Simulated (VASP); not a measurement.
Runs of VASP 6.6.1 on CaHI. The structure is tetragonal, space group P4/nmm (No. 129). The conventional cell has a = 3.981 Å, b = 3.981 Å, c = 8.607 Å, α = 90.00°, β = 90.00°, γ = 90.00°. Ca (site symmetry 4mm) is surrounded by 4 H at 2.32 Å. Around H (site symmetry -4m2) lie 4 Ca at 2.32 Å. Around I (site symmetry 4mm) lie 4 Ca at 3.22 Å and 4 H at 3.40 Å. 

```tsv
task	potentials or basis	cell	k mesh	cutoff (eV)	dipole correction	gap on the mesh (eV)	pressure (GPa)	largest force (eV/Å)
single point	VASP PAW PBE potentials, release 64 (Ca_sv, H, I)	P4/nmm, 22.74 Å³/atom	6 × 6 × 4	520	no	3.06	0.1	0.01
single point	VASP PAW PBE potentials, release 64 (I, Ca_sv, H)	P4/nmm, 97.81 Å³/atom	6 × 6 × 1	520	yes	3.87	-	(a)
relaxation of cell and atoms	VASP PAW PBE potentials, release 64 (Ca_sv, H, I)	relaxed	6 × 6 × 4	600	no	3.06	0.0	-
single point	VASP PAW PBE potentials, release 64 (I, Ca_sv, H)	P4/nmm, 97.4 Å³/atom	6 × 6 × 1	520	yes	3.82	-	0.01
```

Alike in all rows: level PBE+D3(BJ); no spin polarisation; smearing gaussian 0.02 eV.

Problem. Fill in the values left out.

Solution. (a) 0.09.

Caveats: spin-orbit coupling is left out, which moves the levels of the heavy elements.

A k mesh can miss the band edges, and the runs leave out spin-orbit coupling on I.

Wall time of the runs with 6 atoms in the input: PBE+D3(BJ) single point (3 runs), 2.2 to 7 min each; PBE+D3(BJ) cell relaxation, 6.7 min. They ran on one MPI rank of Intel Xeon Platinum 8559C (Emerald Rapids). Launch command: `mpirun -np 1 vasp_std > vasp.out`. This isn't a like-for-like benchmark. The hosts were shared with other jobs, which can slow a run.
